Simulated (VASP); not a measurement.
# PdPt: band structure with r2SCAN

The system is PdPt.

```
Pt Pd
1.0
     1.38340    0.79871    4.56037
    -1.38340    0.79871    4.56037
     0.00000   -1.59741    4.56037
Pt Pd
1 1
Cartesian
  0.0000 0.0000 6.8406
  0.0000 0.0000 0.0000
```

The cell comes from a database or a generator and needn't be the stable form of this composition.

```
Program                : VASP 6.6.1
Task                   : band structure
Functional             : r2SCAN
Potentials or basis    : VASP PAW PBE potentials, release 64 (Pt, Pd)
Cutoff                 : 520 eV
k mesh                 : 8 × 8 × 8
Occupations            : fermi-dirac, width 0.05 eV
Spin                   : spin-orbit coupling, no magnetisation
Further INCAR settings : ALGO = Normal; EDIFF = 1e-06
```

* Pressure: 0.7 GPa
* Valence electrons inside the program's atomic spheres: Pt 9.23; Pd 9.49

Stress tensor (GPa, compression positive):
```
 1.02  0.00  0.00
 0.00  1.02  0.00
 0.00  0.00 -0.02
```

It took 19 min on 1 thread of Intel(R) Xeon(R) 6975P-C (Granite Rapids), with other jobs on the host, peak memory 0.5 GiB.

Caveat: the PAW data sets were made with another functional, which shifts forces and pressure a little.
